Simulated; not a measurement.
NaH2N — ²³Na NMR of the central transition

Cell: a computed structure from the Materials Project (it need not be an observed phase), atoms as given.

Space group Fddd:1 (No. 70); a = 7.8110, b = 9.0005, c = 10.1430 Å.

| site | Wyckoff | site symmetry | x | y | z |
| --- | --- | --- | --- | --- | --- |
| Na | 16g | ..2 | 0.2500 | 0.2500 | 0.3968 |
| H | 32h | 1 | 0.5747 | 0.7157 | 0.6782 |
| N | 16e | 2.. | 0.4913 | 0.2500 | 0.2500 |

One atom of each set is listed; the run and its k-mesh use a cell of 16 atoms with edges of 6.78, 6.40, 5.96 Å.

Computed with an electronic-structure code: DFT, r2SCAN, plane waves and PAW, scalar-relativistic, 500 eV cutoff, Γ-centred 6×6×6 k-points, Fermi–Dirac smearing 0.02 eV.

²³Na has I = 3/2 and Q = 104.0 mb (Pyykkö 2018); at 16.4 T its Larmor frequency is ν₀ = 184.8 MHz. Only the quadrupole interaction is simulated: positions count from each site's isotropic chemical shift, and J coupling is left out, as are shift anisotropy and dipolar coupling, which fast spinning averages.

Problem. Simulate the second-order pattern (fast magic-angle spinning, Gaussian broadening 0.07 kHz) of site Na (4 N at 2.40–2.48 Å).

Solution. The calculation gives C_Q = -2.65 MHz and η = 0.50, so ν_Q = 1.32 MHz and the centre of gravity lies at -5.57 ppm (-1.03 kHz).

```csv
offset (kHz),height
-2.598,0
-2.512,1
-2.426,8
-2.340,8
-2.255,9
-2.169,9
-2.083,9
-1.997,13
-1.911,26
-1.825,30
-1.740,32
-1.654,35
-1.568,39
-1.482,46
-1.396,77
-1.310,100
-1.225,76
-1.139,69
-1.053,67
-0.967,69
-0.881,75
-0.795,94
-0.710,85
-0.624,66
-0.538,58
-0.452,52
-0.366,48
-0.280,45
-0.195,42
-0.109,30
-0.023,2
0.063,0
```

Run time: the run behind this (16 atoms in its input) took 66 s of wall time on one thread of Arm Neoverse V1. Command: `dft run input.yaml --threads 1 --pin off --max-ram 2560MiB --backend cpu --events-out ev --progress --plain --runs-dir out`. The host was shared, and the program was a development build.
